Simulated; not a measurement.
Sr2ZnN2, space group I4/mmm, a single point from a YAML input

Computed with the program's Python interface.

Input file `sr2znn2.yaml`:
```yaml
crystal:
  lattice:
    - [-1.9284, 1.9284, 6.4675]
    - [1.9284, -1.9284, 6.4675]
    - [1.9284, 1.9284, -6.4675]
  atoms:
    - { symbol: Sr, position: [0.3409, 0.3409, 0.0] }
    - { symbol: Sr, position: [0.6591, 0.6591, 0.0] }
    - { symbol: Zn, position: [0.0, 0.0, 0.0] }
    - { symbol: "N", position: [0.1449, 0.1449, 0.0] }
    - { symbol: "N", position: [0.8551, 0.8551, 0.0] }
kpoints:
  mp_grid: { grid: [6, 6, 6] }
hamiltonian:
  xc: lda
scf:
  occupations: { method: fixed }
basis:
  ecutwfc: 510
output:
  forces: true
  stress: true
  eigenvalues: true
```

Run as a notebook:

In [1]:
```python
import warnings

import dft
import yaml
```

In [2]:
```python
warnings.simplefilter('ignore', dft.DeckWarning)

with open('sr2znn2.yaml') as handle:
    tree = yaml.safe_load(handle)
print('sections:', list(tree))
planned = dft.Session.from_dict(tree).plan(threads=1, pin='off')
result = planned.execute()
rep = result.report

result.lattice.cell_ang
```
```text
sections: ['crystal', 'kpoints', 'hamiltonian', 'scf', 'basis', 'output']
```
Out [2]:
```text
array([[-1.9284,  1.9284,  6.4675],
       [ 1.9284, -1.9284,  6.4675],
       [ 1.9284,  1.9284, -6.4675]])
```

In [3]:
```python
rep['n_iterations'], rep['closed_by']
```
Out [3]:
```text
(8, 'deck_thresholds')
```

In [4]:
```python
type(result).__name__, type(rep).__name__
```
Out [4]:
```text
('RunOutcome', 'dict')
```

In [5]:
```python
energy = rep['free_energy_ev']
print('Sr2ZnN2: {:.6f} eV = {:.6f} Ry = {:.6f} Ha'.format(energy, energy / 13.605693, energy / 27.211386))
print('Fermi level {:.4f} eV, {} k-points, {} symmetry operations'.format(rep['fermi_energy_ev'], rep['n_kpoints'], rep['n_symmetry_ops']))
```
```text
Sr2ZnN2: -10885.961256 eV = -800.103402 Ry = -400.051701 Ha
Fermi level 7.7070 eV, 30 k-points, 16 symmetry operations
```

In [6]:
```python
print('forces (eV/A)')
for site, force in zip(result.lattice.sites, rep['forces_ev_ang']):
    print(f'  {site.symbol:2s} {force[0]:9.4f} {force[1]:9.4f} {force[2]:9.4f}')
```
```text
forces (eV/A)
  Sr    0.0000   -0.0000   -0.1480
  Sr   -0.0000   -0.0000    0.1480
  Zn    0.0000    0.0000   -0.0000
  N     0.0000    0.0000   -0.9244
  N    -0.0000    0.0000    0.9244
```

In [7]:
```python
used = rep['setup']
print('cutoffs (eV):', used['ecut_ev'], used['ecutrho_ev'], ' FFT grid:', used['fft_dense'])
print('cell volume {:.3f} A^3, {} symmetry operations'.format(used['cell_volume_ang3'], used['n_sym_ops']))
```
```text
cutoffs (eV): 510.0 2040.0  FFT grid: [30, 30, 54]
cell volume 96.203 A^3, 16 symmetry operations
```

In [8]:
```python
print('doubts on the final state:', rep['published_state_doubts'] or 'none')
print('warnings:', sorted({n['data']['kind'] for n in result.notices if n['data'].get('severity') in ('warning', 'doubt')}) or 'none')
```
```text
doubts on the final state: none
warnings: none
```

Reading the output:
- Total energies depend on the potentials; only differences at equal settings carry meaning. A total without «per atom» is that of the cell as typed.
- The zero of the levels is a convention of the potentials, so an absolute Fermi energy is no work function.
- At these settings the cell as given stands under about -6 GPa, so it isn't at this functional's equilibrium volume.
- The structure is a deposited one; some such entries were measured under pressure or heat, so a shift against it needn't be the functional's error alone.
- Hardware and time: 4.4 s on 1 thread of Intel(R) Xeon(R) Platinum 8488C (Sapphire Rapids), on a shared host, peak memory 0.46 GiB.

(Lines on the test bed's own set-up are left out of the output.)
